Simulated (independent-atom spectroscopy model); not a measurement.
Simulated without chemical shifts from Dirac-Slater cross sections, dipole angular factors and TPP-2M paths; analyser transmission is flat. The TPP-2M gap parameter is set to 0, which shortens the paths if the solid is an insulator. Listed are full shells bound by more than 14 eV, with kinetic energy above 150 eV and area above 1 % of the strongest (a doublet is listed only if both partners pass the cuts on binding and kinetic energy, and then whole if its stronger partner passes 1 %); Auger lines and the 2s levels of N, O and F are left out, and shallow levels are bands in real solids. Conditions: photon energy 1486.7 eV, 54.7° between source and analyser; density 8.016 g/cm³.

Q: Which composition gives this spectrum?

```
binding energy (eV)  relative intensity
               22.0                 3.5
               29.2                11.3
               29.8                 7.8
               32.0                 1.2
               47.3                 5.2
               50.5                 2.7
               81.4                 2.5
              120.8                30.8
              124.9                16.0
              127.7                24.4
              133.0                16.9
              180.1                15.4
              257.0                14.8
              284.0                 6.8
              307.2                31.6
              311.9                21.8
              360.0                 5.5
              496.5                24.5
              521.3                12.1
              628.1                 8.4
             1127.5                71.0
             1158.6                46.5
             1217.0               100.0
             1248.1                48.1
```

In this model the signal per atom, relative to the largest, is 1.00 for the peak at 1127.5, 0.470 for the peak at 1217.0, 0.445 for the peak at 307.2.

A. EuGe₂Rh₂
B. Eu₂Ge₂Rh
C. EuGe₃Rh
D. EuGe₇Rh₃

A: C. Assignments: 22.0 Eu 5p, 29.2 Ge 3d5/2, 29.8 Ge 3d3/2, 32.0 Eu 5s, 47.3 Rh 4p3/2, 50.5 Rh 4p1/2, 81.4 Rh 4s, 120.8 Ge 3p3/2, 124.9 Ge 3p1/2, 127.7 Eu 4d5/2, 133.0 Eu 4d3/2, 180.1 Ge 3s, 257.0 Eu 4p3/2, 284.0 Eu 4p1/2, 307.2 Rh 3d5/2, 311.9 Rh 3d3/2, 360.0 Eu 4s, 496.5 Rh 3p3/2, 521.3 Rh 3p1/2, 628.1 Rh 3s, 1127.5 Eu 3d5/2, 1158.6 Eu 3d3/2, 1217.0 Ge 2p3/2, 1248.1 Ge 2p1/2. Intensity over signal per atom gives Eu 71.0/1.00 ≈ 71, Ge 100.0/0.470 ≈ 210, Rh 31.6/0.445 ≈ 71, in the ratio 1 : 3 : 1.
